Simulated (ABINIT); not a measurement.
A calculation with ABINIT 10.8.3 (patched build) of PtS (ASE script, structure from a POSCAR):

Contents of run.py:

```python
import json, os
import numpy as np
from ase.units import GPa
from ase.calculators.abinit import Abinit, AbinitProfile
from ase.io import read

atoms = read('POSCAR')

profile = AbinitProfile(command='abinit', pp_paths=[os.path.abspath('pseudos')])
params = dict(
    pps='pawxml', xc='PBE',
    ecut=544.2277,
    pawecutdg=1088.4554,
    kptopt=1,
    ngkpt=[8, 8, 5],
    nshiftk=1,
    shiftk=[0.0, 0.0, 0.0],
    ixc=11,
    nband=20,
    occopt=3,
    tsmear=0.05,
    nstep=100,
    tolvrs=1e-09,
    prtwf=0,
    prtden=0,
)

atoms.calc = Abinit(profile=profile, directory='run', **params)
energy = atoms.get_potential_energy()
forces = atoms.get_forces()
stress = atoms.get_stress()
print(f'energy {energy:.6f} eV')
print('forces (eV/A)')
print(np.round(forces, 5))
print('stress (GPa, Voigt, tension positive)', np.round(stress / GPa, 4))
json.dump(dict(energy=energy, forces=forces.tolist(), stress=stress.tolist(), cell=atoms.cell.tolist(), frac=atoms.get_scaled_positions(wrap=False).tolist()), open('results.json', 'w'))
```

File POSCAR:

```
PtS
1.0
    3.4944617300      0.0000000000      0.0000000000
    0.0000000000      3.4944617300      0.0000000000
    0.0000000000      0.0000000000      6.1162938900
Pt S
2 2
Direct
    0.0000000000      0.5000000000      0.0000000000
    0.5000000000      0.0000000000      0.5000000000
    0.0000000000      0.0000000000      0.2500000000
    0.0000000000      0.0000000000      0.7500000000
```

Potentials or basis: JTH PAW PBE v2.0.

Launch:

```console
$ python run.py
```

The cell comes from a database or a generator and needn't be the stable form of this composition.

Question: Write the same calculation in another form: native input, structure from a POSCAR.

Answer: As run:

File run.abi:

```
# Pseudopotentials
pp_dirpath "./"
pseudos "Pt.GGA_PBE-JTH.xml, S.GGA_PBE-JTH.xml"

# Structure
structure "poscar:POSCAR"
natom 4

# Plane-wave basis
ecut 20.0
pawecutdg 40.0

# k points
kptopt 1
ngkpt 8 8 5
nshiftk 1
shiftk 0.0 0.0 0.0

# Exchange and correlation
ixc 11

# Bands and occupations
nband 20
occopt 3
tsmear 0.05 eV

# SCF cycle
nstep 100
tolvrs 1.0e-9

# Output
iomode 3
prtwf 0
prtden 0
prteig 0
prtebands 0
enunit 1
```

Contents of POSCAR:

```
PtS
1.0
    3.4944617300      0.0000000000      0.0000000000
    0.0000000000      3.4944617300      0.0000000000
    0.0000000000      0.0000000000      6.1162938900
Pt S
2 2
Direct
    0.0000000000      0.5000000000      0.0000000000  Pt
    0.5000000000      0.0000000000      0.5000000000  Pt
    0.0000000000      0.0000000000      0.2500000000  S
    0.0000000000      0.0000000000      0.7500000000  S
```

Potentials or basis: JTH PAW PBE v2.0.

Command:

```sh
$ abinit run.abi > log 2>&1
```

Both were run:

|  | ASE script, structure from a POSCAR | native input, structure from a POSCAR |
| --- | --- | --- |
| Pressure | 3.6 GPa | 3.6 GPa |
| Band gap on the k mesh | 0.33 eV, direct | 0.33 eV, direct |

Keys that steer only the numerical path or the files written may differ.

Caveat: spin-orbit coupling is left out, which moves the levels of the heavy elements; an odd mesh through Γ misses points on the zone boundary, where band edges often lie; the atomic spheres overlap.

Of two timed runs behind this (PBE single point; inputs of 4 atoms), the shorter needed 1.7 min of wall time and the longer 1.8 min, on one thread of Arm Neoverse V1. The hosts were shared with other jobs, which can slow a run.
